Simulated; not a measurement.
# Ti5Si3: ⁴⁹Ti nuclear quadrupole resonance

Cell: a structure deposited in the COD, atoms as given.

Space group P6_3/mcm (No. 193); a = 7.4650, c = 5.1620 Å, γ = 120.00°.

| site | Wyckoff | site symmetry | x | y | z |
| --- | --- | --- | --- | --- | --- |
| Ti1 | 4d | 3.2 | 0.3333 | 0.6667 | 0.0000 |
| Ti5 | 6g | m2m | 0.2300 | 0.0000 | 0.2500 |
| Si | 6g | m2m | 0.6000 | 0.0000 | 0.2500 |

One atom of each set is listed.

All values are calculated (DFT, PBE, plane waves and PAW (field gradients read without the response of the frozen cores, which leaves them typically 4 to 6 % off), scalar-relativistic, 420 eV cutoff, Γ-centred 5×5×6 k-points, Fermi–Dirac smearing 0.05 eV), not measured.

⁴⁹Ti: I = 7/2, Q = 247.0 mb (year-2017 value). Static lattice, zero field.

Q: Predict the zero-field ⁴⁹Ti lines of each site.

A: For I = 7/2 and η = 0 the lines are |C_Q|/14 times 1, 2 and 3; η shifts the lowest up most.

| site | atoms | V_zz (10²¹ V/m²) | C_Q (MHz) | η | line frequencies (MHz) |
| --- | --- | --- | --- | --- | --- |
| Ti1 | 4 | -1.64 | -9.81 | 0.00 | 0.701, 1.40, 2.10 |
| Ti5 | 6 | -3.11 | -18.6 | 0.03 | 1.33, 2.65, 3.98 |

Q: And for ⁴⁷Ti (I = 5/2, Q = 302.0 mb) on Ti5?

A: C_Q scales with Q to -22.7 MHz, with lines at 3.41, 6.81 MHz.

An axis of threefold or higher order runs through Ti1, so V_zz lies along it and η is zero.

The largest force is 1.2 eV/Å, so the atoms aren't at the calculated equilibrium and relaxing them would move these values. With no gap above 0.1 eV, as in a metal, the gradients converge slowly in k; expect changes of a tenth or more on a denser mesh.

Time and hardware: the run behind this (16 atoms in its input) took 29 s of wall time on one thread of Intel Xeon Platinum 8488C (Sapphire Rapids), with a peak memory of 0.73 GiB. The command was `dft run input.yaml --threads 1 --pin off --max-ram 3072MiB --backend cpu --events-out ev --progress --plain --runs-dir out`. The host was shared, and the program was a development build.
